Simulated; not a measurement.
A relaxation computed with an electronic-structure code, from input to last step.

```yaml
crystal:
  lattice:
    - [3.345, 0.0, 0.0]
    - [0.0, 3.445, 0.0]
    - [-1.27549, 0.0, 5.71695]
  atoms:
    - { symbol: Na, position: [0.68, 0.75, 0.821] }
    - { symbol: Na, position: [0.32, 0.25, 0.179] }
    - { symbol: H, position: [0.927, 0.75, 0.389] }
    - { symbol: H, position: [0.073, 0.25, 0.611] }
    - { symbol: O, position: [0.836, 0.75, 0.236] }
    - { symbol: O, position: [0.164, 0.25, 0.764] }
basis:
  ecutwfc: 420
kpoints:
  mp_grid: { grid: [6, 6, 4] }
hamiltonian:
  xc: pbe
scf:
  occupations: { method: gaussian, width: 0.1 }
  lower_state_search: "off"
output:
  forces: true
  stress: true
  eigenvalues: true
relax:
  adjacent_minimum: "off"
  f_tol: 0.04
  max_steps: 70
  cell: { stress_tol: 0.4 }
```

```bash
dft run input.yaml --threads 1 --pin off --max-ram 2560MiB --backend cpu --events-out ev --progress --plain --runs-dir out
```

The calculation used an electronic-structure code, DFT PBE, scalar-relativistic, plane waves, PAW.

Of 6 frames 6 are shown, positions in Å and forces in eV/Å; the SCF threshold varies from step to step. Steps run on the plane waves of an earlier cell, with a Pulay correction in the pressure. The basis is chosen afresh for the last frame, the zero of the energies, and at times for earlier ones too; energy and pressure can step there, also at an unchanged geometry. Where two frames share a geometry here, they differ by under 2 meV/atom and 0.3 GPa.

```xyz
6
Lattice="3.3450 0.0000 0.0000 0.0000 3.4450 0.0000 -1.2755 0.0000 5.7169" Properties=species:S:1:pos:R:3:forces:R:3 pbc="T T T" step=1 free_energy_over_end_meV_per_atom=80.04 pressure_GPa=8.82
Na    1.2274    2.5838    4.6936   -0.0120    0.0000    0.0977
Na    0.8421    0.8612    1.0233    0.0120    0.0000   -0.0977
H     2.6046    2.5838    2.2239    0.7259    0.0000    5.7278
H    -0.5351    0.8612    3.4931   -0.7259    0.0000   -5.7278
O     2.4954    2.5838    1.3492   -0.7288    0.0000   -5.7677
O    -0.4259    0.8612    4.3678    0.7288    0.0000    5.7677
6
Lattice="3.4157 0.0000 -0.0270 0.0000 3.4030 0.0000 -1.3486 0.0000 5.8131" Properties=species:S:1:pos:R:3:forces:R:3 pbc="T T T" step=2 free_energy_over_end_meV_per_atom=4.64 pressure_GPa=1.58
Na    1.2025    2.5522    4.7814   -0.0036    0.0000    0.0101
Na    0.8645    0.8507    1.0047    0.0036    0.0000   -0.0101
H     2.6787    2.5522    2.2664    0.1176    0.0000    0.9446
H    -0.6117    0.8507    3.5197   -0.1176    0.0000   -0.9446
O     2.5532    2.5522    1.3233   -0.1197    0.0000   -0.9874
O    -0.4861    0.8507    4.4627    0.1197    0.0000    0.9874
6
Lattice="3.4133 0.0000 -0.0430 0.0000 3.4251 0.0000 -1.3750 0.0000 5.8507" Properties=species:S:1:pos:R:3:forces:R:3 pbc="T T T" step=3 free_energy_over_end_meV_per_atom=1.94 pressure_GPa=0.27
Na    1.1740    2.5688    4.8040   -0.0015    0.0000    0.0265
Na    0.8644    0.8563    1.0038    0.0015    0.0000   -0.0265
H     2.6768    2.5688    2.2576    0.0199    0.0000    0.2113
H    -0.6384    0.8563    3.5502   -0.0199    0.0000   -0.2113
O     2.5520    2.5688    1.2998   -0.0163    0.0000   -0.2007
O    -0.5136    0.8563    4.5080    0.0163    0.0000    0.2007
6
Lattice="3.4179 0.0000 -0.0556 0.0000 3.4233 0.0000 -1.3982 0.0000 5.8305" Properties=species:S:1:pos:R:3:forces:R:3 pbc="T T T" step=4 free_energy_over_end_meV_per_atom=1.50 pressure_GPa=-0.06
Na    1.1532    2.5675    4.7809   -0.0006    0.0000   -0.0033
Na    0.8664    0.8558    0.9941    0.0006    0.0000    0.0033
H     2.6769    2.5675    2.2562   -0.0051    0.0000   -0.0042
H    -0.6572    0.8558    3.5188    0.0051    0.0000    0.0042
O     2.5571    2.5675    1.2933    0.0144    0.0000   -0.0133
O    -0.5375    0.8558    4.4817   -0.0144    0.0000    0.0133
6
Lattice="3.4208 0.0000 -0.0640 0.0000 3.4239 0.0000 -1.4137 0.0000 5.8089" Properties=species:S:1:pos:R:3:forces:R:3 pbc="T T T" step=5 free_energy_over_end_meV_per_atom=1.31 pressure_GPa=-0.06
Na    1.1375    2.5679    4.7529    0.0005    0.0000    0.0049
Na    0.8697    0.8560    0.9921   -0.0005    0.0000   -0.0049
H     2.6807    2.5679    2.2465   -0.0088    0.0000   -0.0333
H    -0.6736    0.8560    3.4985    0.0088    0.0000    0.0333
O     2.5636    2.5679    1.2825    0.0172    0.0000    0.0339
O    -0.5565    0.8560    4.4624   -0.0172    0.0000   -0.0339
6
Lattice="3.4208 0.0000 -0.0640 0.0000 3.4239 0.0000 -1.4137 0.0000 5.8089" Properties=species:S:1:pos:R:3:forces:R:3 pbc="T T T" step=6 free_energy_over_end_meV_per_atom=0.00 pressure_GPa=0.10
Na    1.1375    2.5679    4.7529    0.0005    0.0000    0.0048
Na    0.8697    0.8560    0.9921   -0.0005    0.0000   -0.0048
H     2.6807    2.5679    2.2465   -0.0079    0.0000   -0.0345
H    -0.6736    0.8560    3.4985    0.0079    0.0000    0.0345
O     2.5636    2.5679    1.2825    0.0162    0.0000    0.0354
O    -0.5565    0.8560    4.4624   -0.0162    0.0000   -0.0354
```

Time: 28 s on 1 thread of Arm Neoverse V1 (shared host), peak memory 0.36 GiB.

The k mesh is coarse.